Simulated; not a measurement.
## Random displacements in SnS

Computed with DFT PBE+D3(BJ), scalar-relativistic, plane waves, PAW. Cutoff 420 eV, Γ-centred 6×6×6 k-points, Gaussian smearing of 0.05 eV. No spin polarisation. Energies are free energies at this smearing, counted from the undisturbed cell; pressure is positive in compression.

The undisturbed cell (relaxed at this level; this form isn't the usual structure):

```xyz
8
Lattice="5.7683 0.0000 0.0000 0.0000 -5.7683 0.0000 0.0000 0.0000 -5.7683" Properties=species:S:1:pos:R:3 pbc="T T T"
Sn    2.8841    0.0000    0.0000
Sn    0.0000   -2.8841    0.0000
Sn    0.0000    0.0000   -2.8841
Sn    2.8841   -2.8841   -2.8841
S     0.0000    0.0000    0.0000
S     2.8841   -2.8841    0.0000
S     2.8841    0.0000   -2.8841
S     0.0000   -2.8841   -2.8841
```

After a displacement of all atoms with no net shift and a strain of the cell, the run gives ΔE = 13.2 meV/atom; stress (xx, yy, zz, yz, xz, xy; compression positive) (-0.08, 1.88, 0.61, 0.58, -1.20, -0.15) GPa.

```tsv
atom	Fx (eV/Å)	Fy	Fz
Sn1	-0.043	-0.044	-0.030
Sn2	0.063	-0.009	0.021
Sn3	0.045	-0.043	-0.043
Sn4	0.027	0.028	-0.051
S5	-0.038	0.020	0.066
S6	0.002	-0.030	0.034
S7	-0.029	0.038	-0.013
S8	-0.027	0.039	0.017
```

(1) Which displacements (Å, in the unstrained cell) and strain were applied?

## Answers

(1)
```csv
atom,ux,uy,uz
Sn1,0.02,0.02,0.04
Sn2,-0.04,0.02,-0.01
Sn3,-0.02,0.01,0.00
Sn4,-0.02,-0.02,0.05
S5,0.06,-0.03,-0.01
S6,0.01,0.04,-0.02
S7,0.00,-0.01,-0.02
S8,-0.01,-0.04,-0.03
```
Strain (Voigt, engineering shear): (0.0020, -0.0127, -0.0027, -0.0416, 0.0834, 0.0085).

Cost: 1 run of about 0.43 core-minutes, on AMD EPYC 9R45 (Zen 5) (shared hosts).